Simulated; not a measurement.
# TiW under changes of volume

One of the cells (16.055 Å³/atom); the others are scaled copies at fixed shape and fractional positions:

```
CELL_PARAMETERS angstrom
1.59373 -2.25463 0.00000
1.59373 2.25463 0.00000
0.00000 0.00000 4.46812
ATOMIC_POSITIONS crystal
W 0.50000 0.50000 0.50000
Ti 0.00000 0.00000 0.00000
```

The cell comes from a database or a generator and needn't be the stable form of this composition.

| Item | Value |
| --- | --- |
| Program | unnamed code |
| Functional | LDA |
| Potentials or basis | built-in PAW |
| Cutoff | 420 eV (not typed: the program's choice for these potentials) |
| k mesh | 10 × 10 × 6 |
| Occupations | fermi-dirac, width 0.05 eV |
| Spin | no spin polarisation |

| volume (Å³/atom) | energy over the lowest point (meV/atom) | pressure (GPa) |
| --- | --- | --- |
| 15.092 | 0.00 | 2.0 |
| 15.413 | 0.93 | -2.6 |
| 15.734 | 10.61 | -6.8 |
| 16.055 | 28.17 | -10.5 |
| 16.376 | 52.84 | -13.9 |
| 16.697 | ? | ? |
| 17.018 | 120.90 | -19.7 |

Question: What does the run at 16.697 Å³/atom give?

Answer: Energy over the lowest point 83.96 meV/atom; pressure -17.0 GPa.

Worked out: A Birch-Murnaghan fit of order 3 (a polynomial in V^(-2/3)) to the other rows has its minimum at 15.22 Å³/atom with B0 = V·E''(V) = 220 GPa and B' = 3.9 at fixed shape and positions, which overstates the stiffness. It gives 83.96 meV/atom at 16.697 Å³/atom, against the run's 83.96, and -dE/dV = -17.0 GPa, against -17.0.

Energies are extrapolated to zero smearing.

Caveats: the PAW data sets come from PBE, with cores solved anew for the run's functional, which leaves a small shift of forces and pressure.

Run times: 7 timed runs behind this (LDA single point; inputs of 2 atoms) took 2 to 2.9 s of wall time each (median 2.6 s), on 2 threads of Arm Neoverse V1. Launch command: `dft run input.yaml --threads 2 --pin off --max-ram 5632MiB --backend cpu --events-out ev --progress --plain --runs-dir out`. The hosts were shared with other jobs. The program was a development build.
